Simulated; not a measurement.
Space group Fm-3m (No. 225). a = 6.381 Å, b = 6.381 Å, c = 6.381 Å, α = 90.00°, β = 90.00°, γ = 90.00°
```tsv
atom	site	symmetry	x	y	z
Li	4b	m-3m	0.5000	0.0000	0.0000
Li	8c	-43m	0.2500	0.7500	0.7500
Sb	4a	m-3m	0.0000	0.0000	0.0000
```

Equation of state of this Li3Sb structure (not necessarily the ground state), with shape and atoms relaxed at each volume where symmetry leaves them free. Computed with an electronic-structure code, DFT LDA, scalar-relativistic, plane waves, PAW.

Cutoff 420 eV; k points 8×8×8 on the computed 4-atom cell (Γ-centred); Gaussian smearing, width 0.02 eV; no spin polarisation.

```csv
V (Å³/atom),E − E(largest V) (meV/atom),P (GPa),gap on mesh (eV)
14.288,17.08,6.05,0.86
14.775,1.59,4.19,0.84
15.262,-8.63,2.58,0.82
15.749,-14.31,1.19,0.80
16.237,-16.08,0.00,0.78
16.724,-14.46,-1.04,0.76
17.211,-9.92,-1.93,0.75
17.860,0.00,-2.94,0.73
```

Fit a third-order Birch–Murnaghan equation to E(V).

V0 = 16.24 Å³/atom, B0 = 37 GPa, B0' = 3.9.

Spin-orbit coupling is left out, which matters for the bands of heavy elements.

Cost: 8 runs of about 0.39 core-minutes in all, on Arm Neoverse V1 (shared hosts).